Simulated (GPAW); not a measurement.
# ZnS (Wurtzite-2H) (P6_3mc) in GPAW: relaxation of cell and atoms with revTPSS

Aim: the relaxation of cell and atoms of ZnS (Wurtzite-2H) with revTPSS.

All numbers are computed with GPAW 26.7.0; they aren't measurements. Logs are shortened: lines on timing, memory, paths and dates and some standing lists are left out, and cuts for length are marked. The log counts tension as positive stress, the text compression.

**1. The structure**

Symmetry: P6_3mc, No. 186, hexagonal system. Conventional cell: a = 3.811 Å, b = 3.811 Å, c = 6.234 Å, α = 90.00°, β = 90.00°, γ = 120.00°. Zn (site symmetry 3m) is surrounded by 4 S at 2.31 to 2.40 Å. S (site symmetry 3m) has 4 Zn at 2.31 to 2.40 Å as nearest neighbours.

**2. Relaxation of cell and atoms, revTPSS**

The input, run.py:

```python
from ase.filters import FrechetCellFilter
from ase.io import read, write
from ase.optimize import BFGS
from gpaw import GPAW, PW

atoms = read('POSCAR')

calc = GPAW(mode=PW(600),
            xc='MGGA_X_REVTPSS+MGGA_C_REVTPSS',
            kpts={'size': (6, 6, 3), 'gamma': True},
            occupations={'name': 'fermi-dirac', 'width': 0.05},
            nbands=31,
            convergence={'density': 1e-06, 'energy': 1e-06, 'eigenstates': 1e-10},
            eigensolver='davidson',
            maxiter=150,
            txt='gpaw.txt')
atoms.calc = calc
opt = BFGS(FrechetCellFilter(atoms), trajectory='relax.traj', logfile='-')
done = opt.run(fmax=0.02, steps=60)
calc.write('gs.gpw')
write('result.traj', atoms)
print('Converged:', done)
print('Cell:', atoms.cell.cellpar().round(4))
print('Volume:', round(atoms.get_volume(), 4))
print(atoms.get_scaled_positions().round(5))
```

The input, POSCAR:

```
ZnS
1.0
    3.8110000000      0.0000000000      0.0000000000
   -1.9055000000      3.3004228138      0.0000000000
    0.0000000000      0.0000000000      6.2340000000
Zn S
2 2
Direct
    0.6666666667      0.3333333333      0.5000000000
    0.3333333333      0.6666666667      0.0000000000
    0.6666666667      0.3333333333      0.8850000000
    0.3333333333      0.6666666667      0.3850000000
```

Potentials or basis: GPAW PAW data sets (gpaw-data 1.2.1), pw.

The run is started by

```
$ OMP_NUM_THREADS=1 python run.py
```

gpaw.txt:

```text
__  _  _
 | _ |_)|_||  |
 |__||  | ||/\| - 26.7.0

Input parameters:
  mode=PW(ecut=600.0),
  convergence={'density': 1e-06, 'energy': 1e-06, 'eigenstates': 1e-10},
  eigensolver=Davidson(niter=2),
  kpts=MonkhorstPack(size=(6, 6, 3), gamma=True),
  maxiter=150,
  nbands=31,
  occupations=Occupations(name='fermi-dirac', width=0.05),
  xc=XC(name='MGGA_X_REVTPSS+MGGA_C_REVTPSS')

Diagonalizing LCAO Hamiltonian
Converting LCAO to pw mode

            S

            Zn
        S

        Zn

Atoms  # Å, Bohr magnetons
|   | symbol |         x |        y |        z |    initial magnetic moments |
|---|--------|-----------|----------|----------|-----------------------------|
| 0 |     Zn |  1.905500 | 1.100141 | 3.117000 | ( 0.0000,  0.0000,  0.0000) |
| 1 |     Zn | -0.000000 | 2.200282 | 0.000000 | ( 0.0000,  0.0000,  0.0000) |
| 2 |      S |  1.905500 | 1.100141 | 5.517090 | ( 0.0000,  0.0000,  0.0000) |
| 3 |      S | -0.000000 | 2.200282 | 2.400090 | ( 0.0000,  0.0000,  0.0000) |

Unit cell  # Å
| periodic |         x |        y |        z |  lengths |     angles |
|----------|-----------|----------|----------|----------|------------|
|      yes |  3.811000 | 0.000000 | 0.000000 | 3.811000 |  90.000000 |
|      yes | -1.905500 | 3.300423 | 0.000000 | 3.811000 |  90.000000 |
|      yes |  0.000000 | 0.000000 | 6.234000 | 6.234000 | 120.000000 |

Number of symmetries: 6
Symmetry operations  # r_c * U_cc + t_c -> r_c
|   | kind |            matrix            |
|---|------|------------------------------|
| 0 |  σ   |  1, 1, 0,  0,-1, 0,  0, 0, 1 |
| 1 |  E   |  1, 0, 0,  0, 1, 0,  0, 0, 1 |
| 2 |  C3  |  0, 1, 0, -1,-1, 0,  0, 0, 1 |
| 3 |  σ   |  0,-1, 0, -1, 0, 0,  0, 0, 1 |
| 4 |  σ   | -1, 0, 0,  1, 1, 0,  0, 0, 1 |
| 5 |  C3  | -1,-1, 0,  1, 0, 0,  0, 0, 1 |
[... 126 lines left out ...]
convergence criteria:
- Maximum integral of absolute [dens]ity change: 1e-06 electrons / valence electron
- Maximum [total energy] change in last 3 cyles: 1e-06 eV / valence electron
- Maximum integral of absolute [eigenst]ate change: 1e-10 eV^2 / valence electron
maximum number of iterations: 150

SCF iterations
|iter     | |      energy | eigst |  dens |
|---------|-|-------------|-------|-------|
|iter:   1| |  118.594982 | +2.49 |       |
|iter:   2| |   -0.787736 | +1.31 | -0.77 |
|iter:   3| |   -4.758696 | +0.57 | -1.16 |
|iter:   4| |   -4.334578 | -0.35 | -1.15 |
|iter:   5| |   -3.756781 | -1.28 | -1.24 |
|iter:   6| |   -4.064557 | -1.22 | -1.53 |
|iter:   7| |   -4.041095 | -2.37 | -1.59 |
|iter:   8| |   -3.845091 | -2.06 | -1.62 |
|iter:   9| |   -3.859316 | -2.91 | -1.79 |
|iter:  10| |   -3.842162 | -3.86 | -1.77 |
|iter:  11| |   -3.816675 | -3.29 | -1.83 |
|iter:  12| |   -3.797348 | -2.48 | -2.03 |
|iter:  13| |   -3.798531 | -4.05 | -2.69 |
|iter:  14| |   -3.798578 | -4.91 | -3.38 |
|iter:  15| |   -3.798588 | -5.75 | -3.71 |
|iter:  16| |   -3.798588c| -6.77 | -4.40 |
|iter:  17| |   -3.798588c| -7.51 | -4.55 |
|iter:  18| |   -3.798588c| -7.88 | -4.98 |
|iter:  19| |   -3.798588c| -9.18 | -5.39 |
|iter:  20| |   -3.798588c| -9.77 | -5.92 |
|iter:  21| |   -3.798588c|-10.95c| -6.35c|
[... 43 lines left out ...]
Gap: 2.340 eV
Transition (v -> c):
  (s=0, k=0, n=17, [0.00, 0.00, 0.00]) -> (s=0, k=0, n=18, [0.00, 0.00, 0.00])
No difference between direct/indirect transitions

Stress tensor  # eV/Ang^3
|         x |         y |        z |
|-----------|-----------|----------|
| -0.012986 |  0.000000 | 0.000000 |
|  0.000000 | -0.012986 | 0.000000 |
|  0.000000 |  0.000000 | 0.001793 |

Forces  # eV/Ang
|       x |       y |        z |
|---------|---------|----------|
| 0.00000 | 0.00000 |  0.31536 |  # Zn   0
| 0.00000 | 0.00000 |  0.31536 |  # Zn   1
| 0.00000 | 0.00000 | -0.31533 |  # S    2
| 0.00000 | 0.00000 | -0.31533 |  # S    3

Interpolating wave functions to new cell

            S

            Zn
        S

        Zn

Atoms  # Å, Bohr magnetons
|   | symbol |         x |        y |        z |    initial magnetic moments |
|---|--------|-----------|----------|----------|-----------------------------|
| 0 |     Zn |  1.907233 | 1.101142 | 3.121113 | ( 0.0000,  0.0000,  0.0000) |
| 1 |     Zn | -0.000000 | 2.202283 | 0.004505 | ( 0.0000,  0.0000,  0.0000) |
| 2 |      S |  1.907233 | 1.101142 | 5.511893 | ( 0.0000,  0.0000,  0.0000) |
| 3 |      S | -0.000000 | 2.202283 | 2.395285 | ( 0.0000,  0.0000,  0.0000) |

Unit cell  # Å
| periodic |         x |        y |         z |  lengths |     angles |
|----------|-----------|----------|-----------|----------|------------|
|      yes |  3.814466 | 0.000000 | -0.000000 | 3.814466 |  90.000000 |
|      yes | -1.907233 | 3.303425 |  0.000000 | 3.814466 |  90.000000 |
|      yes | -0.000000 | 0.000000 |  6.233218 | 6.233218 | 120.000000 |

Number of symmetries: 6
Symmetry operations  # r_c * U_cc + t_c -> r_c
|   | kind |            matrix            |
|---|------|------------------------------|
| 0 |  σ   |  1, 1, 0,  0,-1, 0,  0, 0, 1 |
| 1 |  E   |  1, 0, 0,  0, 1, 0,  0, 0, 1 |
| 2 |  C3  |  0, 1, 0, -1,-1, 0,  0, 0, 1 |
| 3 |  σ   |  0,-1, 0, -1, 0, 0,  0, 0, 1 |
| 4 |  σ   | -1, 0, 0,  1, 1, 0,  0, 0, 1 |
| 5 |  C3  | -1,-1, 0,  1, 0, 0,  0, 0, 1 |
[... 226 lines left out ...]
Atoms  # Å, Bohr magnetons
|   | symbol |         x |        y |        z |    initial magnetic moments |
|---|--------|-----------|----------|----------|-----------------------------|
| 0 |     Zn |  1.916880 | 1.106711 | 3.145089 | ( 0.0000,  0.0000,  0.0000) |
| 1 |     Zn | -0.000000 | 2.213423 | 0.029772 | ( 0.0000,  0.0000,  0.0000) |
| 2 |      S |  1.916880 | 1.106711 | 5.484346 | ( 0.0000,  0.0000,  0.0000) |
| 3 |      S | -0.000000 | 2.213423 | 2.369028 | ( 0.0000,  0.0000,  0.0000) |

Unit cell  # Å
| periodic |         x |         y |        z |  lengths |     angles |
|----------|-----------|-----------|----------|----------|------------|
|      yes |  3.833761 | -0.000000 | 0.000000 | 3.833761 |  90.000000 |
|      yes | -1.916880 |  3.320134 | 0.000000 | 3.833761 |  90.000000 |
|      yes |  0.000000 |  0.000000 | 6.230635 | 6.230635 | 120.000000 |

Number of symmetries: 6
Symmetry operations  # r_c * U_cc + t_c -> r_c
|   | kind |            matrix            |
|---|------|------------------------------|
| 0 |  σ   |  1, 1, 0,  0,-1, 0,  0, 0, 1 |
| 1 |  E   |  1, 0, 0,  0, 1, 0,  0, 0, 1 |
| 2 |  C3  |  0, 1, 0, -1,-1, 0,  0, 0, 1 |
| 3 |  σ   |  0,-1, 0, -1, 0, 0,  0, 0, 1 |
| 4 |  σ   | -1, 0, 0,  1, 1, 0,  0, 0, 1 |
| 5 |  C3  | -1,-1, 0,  1, 0, 0,  0, 0, 1 |
[... 201 lines left out ...]
Stress tensor  # eV/Ang^3
|         x |         y |         z |
|-----------|-----------|-----------|
| -0.000039 |  0.000000 | -0.000000 |
|  0.000000 | -0.000039 |  0.000000 |
| -0.000000 |  0.000000 | -0.005323 |

Forces  # eV/Ang
|        x |       y |        z |
|----------|---------|----------|
|  0.00000 | 0.00000 | -0.02601 |  # Zn   0
| -0.00000 | 0.00000 | -0.02602 |  # Zn   1
|  0.00000 | 0.00000 |  0.02608 |  # S    2
|  0.00000 | 0.00000 |  0.02609 |  # S    3

Interpolating wave functions to new cell

            S

            Zn
        S
[... 230 lines left out ...]
Stress tensor  # eV/Ang^3
|         x |         y |         z |
|-----------|-----------|-----------|
| -0.000623 |  0.000000 | -0.000000 |
|  0.000000 | -0.000623 | -0.000000 |
|  0.000000 | -0.000000 | -0.004411 |

Forces  # eV/Ang
|        x |       y |        z |
|----------|---------|----------|
| -0.00000 | 0.00000 | -0.00141 |  # Zn   0
|  0.00000 | 0.00000 | -0.00143 |  # Zn   1
|  0.00000 | 0.00000 |  0.00147 |  # S    2
|  0.00000 | 0.00000 |  0.00150 |  # S    3

Interpolating wave functions to new cell

            S

            Zn
        S
[... 162 lines left out ...]
|---------|-|-------------|-------|-------|
|iter:   1| | -144.912042 |       |       |
|iter:   2| |   -3.566300 | +0.23 | -0.89 |
|iter:   3| |   -3.957925 | -1.12 | -1.90 |
|iter:   4| |   -3.920856 | -2.32 | -1.91 |
|iter:   5| |   -3.856059 | -2.75 | -1.95 |
|iter:   6| |   -3.829606 | -2.78 | -2.13 |
|iter:   7| |   -3.828283 | -3.74 | -2.37 |
|iter:   8| |   -3.828722 | -4.95 | -2.43 |
|iter:   9| |   -3.824217 | -3.70 | -2.46 |
|iter:  10| |   -3.825417 | -5.04 | -2.68 |
|iter:  11| |   -3.825241 | -6.24 | -2.66 |
|iter:  12| |   -3.823261 | -3.66 | -2.68 |
|iter:  13| |   -3.823333 | -4.73 | -3.29 |
|iter:  14| |   -3.823334 | -6.21 | -4.09 |
|iter:  15| |   -3.823334c| -7.20 | -4.77 |
|iter:  16| |   -3.823334c| -7.92 | -5.04 |
|iter:  17| |   -3.823334c| -8.96 | -5.85 |
|iter:  18| |   -3.823334c| -9.83 | -6.28c|
|iter:  19| |   -3.823334c|-10.38c| -6.55c|

Converged in 19 steps
Energy contributions relative to reference atoms: (reference = -119437.893101)

Energy contributions:
  Kinetic:          12.172009
  Coulomb:          -9.542434
  Zero:             -0.017848
  External:          0.000000
  Xc:               -6.435062
  Entropy:          -0.000000
  Spinorbit:         0.000000
  ----------------------------
  Free energy:      -3.823334
  Extrapolated:     -3.823334
[... 467 lines left out ...]
|---------|-|-------------|-------|-------|
|iter:   1| | -144.776907 |       |       |
|iter:   2| |   -3.562832 | +0.22 | -0.89 |
|iter:   3| |   -3.958960 | -1.12 | -1.91 |
|iter:   4| |   -3.922859 | -2.31 | -1.91 |
|iter:   5| |   -3.854236 | -2.69 | -1.95 |
|iter:   6| |   -3.828578 | -2.73 | -2.15 |
|iter:   7| |   -3.827873 | -3.76 | -2.41 |
|iter:   8| |   -3.828732 | -5.17 | -2.47 |
|iter:   9| |   -3.824490 | -3.67 | -2.50 |
|iter:  10| |   -3.825476 | -5.05 | -2.77 |
|iter:  11| |   -3.825447 | -6.14 | -2.73 |
|iter:  12| |   -3.823939 | -3.81 | -2.74 |
|iter:  13| |   -3.823994 | -4.75 | -3.35 |
|iter:  14| |   -3.823993 | -6.28 | -3.96 |
|iter:  15| |   -3.823994c| -7.03 | -4.64 |
|iter:  16| |   -3.823994c| -7.81 | -4.92 |
|iter:  17| |   -3.823994c| -8.98 | -5.41 |
|iter:  18| |   -3.823994c| -9.87 | -6.08c|
|iter:  19| |   -3.823994c|-10.71c| -6.28c|

Converged in 19 steps
Energy contributions relative to reference atoms: (reference = -119437.893101)

Energy contributions:
  Kinetic:          11.784308
  Coulomb:          -9.258750
  Zero:             -0.016422
  External:          0.000000
  Xc:               -6.333130
  Entropy:          -0.000000
  Spinorbit:         0.000000
  ----------------------------
  Free energy:      -3.823994
  Extrapolated:     -3.823994
[... 28 lines left out ...]
Gap: 2.242 eV
Transition (v -> c):
  (s=0, k=0, n=17, [0.00, 0.00, 0.00]) -> (s=0, k=0, n=18, [0.00, 0.00, 0.00])
No difference between direct/indirect transitions

Stress tensor  # eV/Ang^3
|        x |         y |         z |
|----------|-----------|-----------|
| 0.000673 | -0.000000 |  0.000000 |
| 0.000000 |  0.000673 |  0.000000 |
| 0.000000 |  0.000000 | -0.000254 |

Forces  # eV/Ang
|        x |        y |        z |
|----------|----------|----------|
| -0.00000 | -0.00000 |  0.01875 |  # Zn   0
|  0.00000 | -0.00000 |  0.01876 |  # Zn   1
| -0.00000 |  0.00000 | -0.01867 |  # S    2
|  0.00000 |  0.00000 | -0.01869 |  # S    3

# Writing to gs.gpw (mode='')
```

Wall time 17 min (1 thread of Arm Neoverse V1, shared host); peak memory 0.96 GiB.

Results:

```yaml
Free_energy: -3.8240 eV
Relaxed_volume: 19.92 Å³/atom
Relaxed_cell: a = 3.835 Å, b = 3.835 Å, c = 6.257 Å, α = 90.00°, β = 90.00°, γ = 120.00°
Space_group_after_relaxing_to_0.05_Å: P6_3mc (No. 186)
Energy_gained_by_relaxing: 6.4 meV/atom
Ionic_steps: 7
Pressure_after_relaxing: -0.1 GPa
Largest_force_after_relaxing: 0.019 eV/Å
Band_gap_on_the_k_mesh: 2.24 eV, direct
```

Forces on the atoms (eV/Å):
```
Zn   0.000  0.000  0.019
Zn   0.000  0.000  0.019
S    0.000  0.000 -0.019
S    0.000  0.000 -0.019
```

Stress tensor (GPa, compression positive):
```
-0.11  0.00  0.00
 0.00 -0.11  0.00
 0.00  0.00  0.04
```

The path:
```
step  energy change (eV)  largest force (eV/Å)  pressure (GPa)  volume (Å³)
   1              0.0000                0.3154            1.29        78.41
   2             -0.0070                0.2685            1.12        78.54
   3             -0.0243                0.0261            0.29        79.31
   4             -0.0245                0.0015            0.30        79.29
   5             -0.0247                0.0102            0.26        79.34
   6             -0.0252                0.0239            0.07        79.54
   7             -0.0254                0.0188           -0.06        79.68
```

Final structure:
```yaml
crystal:
  lattice:
    - [3.83463, 0.00000, 0.00000]
    - [-1.91731, 3.32088, 0.00000]
    - [0.00000, 0.00000, 6.25729]
  atoms:
    - { symbol: Zn, position: [0.66667, 0.33333, 0.50452] }
    - { symbol: Zn, position: [0.33333, 0.66667, 0.00452] }
    - { symbol: S, position: [0.66667, 0.33333, 0.88049] }
    - { symbol: S, position: [0.33333, 0.66667, 0.38049] }
```

Caveat: the real-space grid changes only in steps as the cell moves; the PAW data sets were made with another functional, which shifts forces and pressure a little. Zero-point motion and thermal expansion aren't in these numbers.
